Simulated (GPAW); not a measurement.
TiAu, 2 atoms in the cell. It takes space group P-6m2 (No. 187, hexagonal). The conventional cell has a = 2.986 Å, b = 2.986 Å, c = 4.554 Å, α = 90.00°, β = 90.00°, γ = 120.00°. Au (site symmetry -6m2) has 6 Ti at 2.86 Å and 6 Au at 2.99 Å as nearest neighbours. Ti (site symmetry -6m2) has 6 Au at 2.86 Å and 6 Ti at 2.99 Å as nearest neighbours. Measurements of this composition are mostly on another form, of space group No. 51.

```yaml
Program: GPAW 26.7.0
Task: single point
Functional: LDA
Potentials_or_basis: the program's PAW data sets (release 1.2.1) made for this functional
Cutoff: 450 eV
Basis: pw
k_mesh: 8 × 8 × 5
Occupations: fermi-dirac, width 0.05 eV
Spin: no spin polarisation
Maxiter: 120
Convergence: default
```

Potentials or basis: the program's PAW data sets (release 1.2.1) made for this functional, pw.

The run is started by

```console
$ OMP_NUM_THREADS=1 python run.py
```

Hardware: 1 thread of Arm Neoverse V1 (shared host).

**Question.** How long does it take, and how much memory?

**Answer.** It took 13 s on 1 thread of Arm Neoverse V1, with other jobs on the host, peak memory 0.14 GiB. Counts: scf iterations 10, plane waves 772, bands 24, k points 30.
